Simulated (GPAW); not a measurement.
# TePb (Fm-3m) in GPAW: a series of runs, part 2 of 2

GPAW 26.7.0. The steps go on from the part before.

## 5. Relaxation of cell and atoms, LDA, target pressure 1 GPa, at which the enthalpy is minimised

run.py

```python
from ase.filters import FrechetCellFilter
from ase.io import read, write
from ase.optimize import LBFGS
from ase.units import GPa
from gpaw import GPAW, PW

atoms = read('POSCAR')

calc = GPAW(mode=PW(600),
            xc='LDA',
            kpts={'size': (7, 7, 7), 'gamma': True},
            occupations={'name': 'fermi-dirac', 'width': 0.05},
            nbands=19,
            convergence={'density': 1e-05, 'forces': 0.0001},
            maxiter=150,
            txt='gpaw.txt')
atoms.calc = calc
opt = LBFGS(FrechetCellFilter(atoms, scalar_pressure=1 * GPa), trajectory='relax.traj', logfile='-')
done = opt.run(fmax=0.02, steps=40)
calc.write('gs.gpw')
write('result.traj', atoms)
print('Converged:', done)
print('Cell:', atoms.cell.cellpar().round(4))
print('Volume:', round(atoms.get_volume(), 4))
print(atoms.get_scaled_positions().round(5))
```

POSCAR

```
TePb
1.0
    0.0000000000      3.2310000000      3.2310000000
    3.2310000000      0.0000000000      3.2310000000
    3.2310000000      3.2310000000      0.0000000000
Pb Te
1 1
Direct
    0.0000000000      0.0000000000      0.0000000000
    0.5000000000      0.5000000000      0.5000000000
```

Potentials or basis: the program's PAW data sets (release 1.2.1) made for this functional, pw.

On the command line:

```console
$ OMP_NUM_THREADS=1 python run.py
```

gpaw.txt:

```text
__  _  _
 | _ |_)|_||  |
 |__||  | ||/\| - 26.7.0

Input parameters:
  mode=PW(ecut=600.0),
  convergence={'density': 1e-05, 'forces': 0.0001},
  kpts=MonkhorstPack(size=(7, 7, 7), gamma=True),
  maxiter=150,
  nbands=19,
  occupations=Occupations(name='fermi-dirac', width=0.05),
  xc=XC(name='LDA')

Diagonalizing LCAO Hamiltonian
Converting LCAO to pw mode

                 Te

       Pb

Atoms  # Å, Bohr magnetons
|   | symbol |        x |        y |        z |    initial magnetic moments |
|---|--------|----------|----------|----------|-----------------------------|
| 0 |     Pb | 0.000000 | 0.000000 | 0.000000 | ( 0.0000,  0.0000,  0.0000) |
| 1 |     Te | 3.231000 | 3.231000 | 3.231000 | ( 0.0000,  0.0000,  0.0000) |

Unit cell  # Å
| periodic |        x |        y |        z |  lengths |    angles |
|----------|----------|----------|----------|----------|-----------|
|      yes | 0.000000 | 3.231000 | 3.231000 | 4.569324 | 60.000000 |
|      yes | 3.231000 | 0.000000 | 3.231000 | 4.569324 | 60.000000 |
|      yes | 3.231000 | 3.231000 | 0.000000 | 4.569324 | 60.000000 |

Number of symmetries: 48
Symmetry operations  # r_c * U_cc + t_c -> r_c
|    | kind |            matrix            |
|----|------|------------------------------|
|  0 |  σ   |  1, 0, 0,  1, 0,-1,  1,-1, 0 |
|  1 |  C2  |  1, 0, 0,  1,-1, 0,  1, 0,-1 |
|  2 |  E   |  1, 0, 0,  0, 1, 0,  0, 0, 1 |
|  3 |  σ   |  1, 0, 0,  0, 0, 1,  0, 1, 0 |
|  4 |  C4  |  1, 0,-1,  1, 0, 0,  1,-1, 0 |
|  5 |  S6  |  1, 0,-1,  1,-1, 0,  1, 0, 0 |
|  6 |  σ   |  1, 0,-1,  0, 1,-1,  0, 0,-1 |
|  7 |  C3  |  1, 0,-1,  0, 0,-1,  0, 1,-1 |
|  8 |  S6  |  1,-1, 0,  1, 0, 0,  1, 0,-1 |
[... 228 lines left out ...]
Gap: 0.920 eV
Transition (v -> c):
  (s=0, k=19, n=9, [0.43, 0.43, 0.43]) -> (s=0, k=19, n=10, [0.43, 0.43, 0.43])
No difference between direct/indirect transitions

Stress tensor  # eV/Ang^3
|         x |        y |         z |
|-----------|----------|-----------|
|  0.012586 | 0.000000 | -0.000000 |
|  0.000000 | 0.012586 |  0.000000 |
[... 283 lines left out ...]
| 0.00000 |  0.00000 | -0.00000 |  # Pb   0
| 0.00000 | -0.00000 |  0.00000 |  # Te   1

Interpolating wave functions to new cell

                 Te

       Pb

Atoms  # Å, Bohr magnetons
|   | symbol |        x |        y |         z |    initial magnetic moments |
|---|--------|----------|----------|-----------|-----------------------------|
| 0 |     Pb | 0.000000 | 0.000000 | -0.000000 | ( 0.0000,  0.0000,  0.0000) |
| 1 |     Te | 3.157024 | 3.157024 |  3.157024 | ( 0.0000,  0.0000,  0.0000) |

Unit cell  # Å
| periodic |        x |         y |         z |  lengths |    angles |
|----------|----------|-----------|-----------|----------|-----------|
|      yes | 0.000000 |  3.157024 |  3.157024 | 4.464706 | 60.000000 |
|      yes | 3.157024 | -0.000000 |  3.157024 | 4.464706 | 60.000000 |
|      yes | 3.157024 |  3.157024 | -0.000000 | 4.464706 | 60.000000 |

Number of symmetries: 48
Symmetry operations  # r_c * U_cc + t_c -> r_c
|    | kind |            matrix            |
|----|------|------------------------------|
|  0 |  σ   |  1, 0, 0,  1, 0,-1,  1,-1, 0 |
|  1 |  C2  |  1, 0, 0,  1,-1, 0,  1, 0,-1 |
|  2 |  E   |  1, 0, 0,  0, 1, 0,  0, 0, 1 |
|  3 |  σ   |  1, 0, 0,  0, 0, 1,  0, 1, 0 |
|  4 |  C4  |  1, 0,-1,  1, 0, 0,  1,-1, 0 |
|  5 |  S6  |  1, 0,-1,  1,-1, 0,  1, 0, 0 |
|  6 |  σ   |  1, 0,-1,  0, 1,-1,  0, 0,-1 |
|  7 |  C3  |  1, 0,-1,  0, 0,-1,  0, 1,-1 |
|  8 |  S6  |  1,-1, 0,  1, 0, 0,  1, 0,-1 |
[... 233 lines left out ...]
Stress tensor  # eV/Ang^3
|         x |         y |         z |
|-----------|-----------|-----------|
| -0.007692 |  0.000000 |  0.000000 |
|  0.000000 | -0.007692 |  0.000000 |
|  0.000000 |  0.000000 | -0.007692 |

Forces  # eV/Ang
|       x |        y |        z |
|---------|----------|----------|
| 0.00000 | -0.00000 | -0.00000 |  # Pb   0
| 0.00000 |  0.00000 |  0.00000 |  # Te   1

Interpolating wave functions to new cell

                 Te

       Pb

Atoms  # Å, Bohr magnetons
|   | symbol |        x |         y |         z |    initial magnetic moments |
|---|--------|----------|-----------|-----------|-----------------------------|
| 0 |     Pb | 0.000000 | -0.000000 | -0.000000 | ( 0.0000,  0.0000,  0.0000) |
| 1 |     Te | 3.161853 |  3.161853 |  3.161853 | ( 0.0000,  0.0000,  0.0000) |

Unit cell  # Å
| periodic |        x |         y |         z |  lengths |    angles |
|----------|----------|-----------|-----------|----------|-----------|
|      yes | 0.000000 |  3.161853 |  3.161853 | 4.471535 | 60.000000 |
|      yes | 3.161853 | -0.000000 |  3.161853 | 4.471535 | 60.000000 |
|      yes | 3.161853 |  3.161853 | -0.000000 | 4.471535 | 60.000000 |

Number of symmetries: 48
Symmetry operations  # r_c * U_cc + t_c -> r_c
|    | kind |            matrix            |
|----|------|------------------------------|
|  0 |  σ   |  1, 0, 0,  1, 0,-1,  1,-1, 0 |
|  1 |  C2  |  1, 0, 0,  1,-1, 0,  1, 0,-1 |
|  2 |  E   |  1, 0, 0,  0, 1, 0,  0, 0, 1 |
|  3 |  σ   |  1, 0, 0,  0, 0, 1,  0, 1, 0 |
|  4 |  C4  |  1, 0,-1,  1, 0, 0,  1,-1, 0 |
|  5 |  S6  |  1, 0,-1,  1,-1, 0,  1, 0, 0 |
|  6 |  σ   |  1, 0,-1,  0, 1,-1,  0, 0,-1 |
|  7 |  C3  |  1, 0,-1,  0, 0,-1,  0, 1,-1 |
|  8 |  S6  |  1,-1, 0,  1, 0, 0,  1, 0,-1 |
[... 232 lines left out ...]
Stress tensor  # eV/Ang^3
|         x |         y |         z |
|-----------|-----------|-----------|
| -0.006151 | -0.000000 |  0.000000 |
| -0.000000 | -0.006151 | -0.000000 |
|  0.000000 | -0.000000 | -0.006151 |

Forces  # eV/Ang
|       x |        y |       z |
|---------|----------|---------|
| 0.00000 |  0.00000 | 0.00000 |  # Pb   0
| 0.00000 | -0.00000 | 0.00000 |  # Te   1

# Writing to gs.gpw (mode='')
```

Hardware: 1 thread of Arm Neoverse V2, shared host.

What came out:

| Quantity | Value |
| --- | --- |
| Free energy | -9.1097 eV |
| Relaxed volume | 31.61 Å³/atom |
| Relaxed cell | a = 4.472 Å, b = 4.472 Å, c = 4.472 Å, α = 60.00°, β = 60.00°, γ = 60.00° |
| Space group after relaxing (to 0.05 Å) | Fm-3m (No. 225) |
| Energy change on relaxing (the enthalpy is what falls) | -7.9 meV/atom |
| Ionic steps | 4 |
| Pressure after relaxing | 1.0 GPa |

The path:
| step | energy change (eV) | largest force (eV/Å) | pressure (GPa) | volume (Å³) |
| --- | --- | --- | --- | --- |
| 1 | 0.0000 | 0.0000 | -2.02 | 67.46 |
| 2 | -0.0099 | 0.0000 | -1.46 | 66.55 |
| 3 | -0.0138 | 0.0000 | 1.23 | 62.93 |
| 4 | -0.0158 | 0.0000 | 0.99 | 63.22 |

Final structure:
```yaml
crystal:
  lattice:
    - [0.00000, 3.16185, 3.16185]
    - [3.16185, 0.00000, 3.16185]
    - [3.16185, 3.16185, 0.00000]
  atoms:
    - { symbol: Pb, position: [0.00000, 0.00000, 0.00000] }
    - { symbol: Te, position: [0.50000, 0.50000, 0.50000] }
```

Levels at points of the mesh, in eV from the Fermi level:
| k point | band 8 | band 9 | band 10 | band 11 | band 12 | band 13 |
| --- | --- | --- | --- | --- | --- | --- |
| (0.00, 0.00, 0.00) | -1.91 | -1.91 | -1.91 | 3.74 | 3.74 | 3.74 |

Caveat: this odd mesh misses L, where the gap lies, so gap, dielectric constants and Born charges aren't listed; the real-space grid changes only in steps as the cell moves. The run has no spin-orbit coupling, so splittings on Pb, Te are missing.

## 6. Overview

```csv
task,level,potentials or basis,cell,k mesh,cutoff (eV),smearing,maxiter,optimizer,fmax,max steps,convergence,pressure (GPa)
single point,LDA,"the program's PAW data sets (release 1.2.1) made for this functional, pw",as given,6 × 6 × 6,500,fermi-dirac 0.05 eV,80,-,-,-,-,-2.2
single point,PBE,"GPAW PAW data sets (gpaw-data 1.2.1), pw",as given,7 × 7 × 7,600,gaussian 0.011 eV,150,-,-,-,-,1.8
relaxation of cell and atoms,PBE,"GPAW PAW data sets (gpaw-data 1.2.1), pw",relaxed,7 × 7 × 7,600,fermi-dirac 0.05 eV,150,BFGS,0.02 eV/Å,40,density=1e-05 forces=0.0001,0.1
relaxation of cell and atoms,LDA,"the program's PAW data sets (release 1.2.1) made for this functional, pw",relaxed to 1 GPa,7 × 7 × 7,600,fermi-dirac 0.05 eV,150,LBFGS,0.02 eV/Å,40,density=1e-05 forces=0.0001,1.0
```

Alike in all rows: no spin polarisation.

Caveats: the real-space grid changes only in steps as the cell moves (some runs); the cutoff is short for stress and forces, so pressures can be off by a GPa or more (some runs); spin-orbit coupling is left out, which as a rule narrows the gap of such compounds by several tenths of an eV (some runs).

Total energies depend on the potentials used, so only differences within one code and one set of settings carry meaning.

## 7. Comparison with measurements

Step 2. A measured gap of TePb is 0.19 eV (direct; 4.2 K; a printed reference work, monograph); the calculated 0.62 eV misses it by +0.43 eV. Spin-orbit coupling on Pb, Te is left out. The value is that of LDA on a finite k mesh, which can miss the band edges, without temperature or zero-point motion.
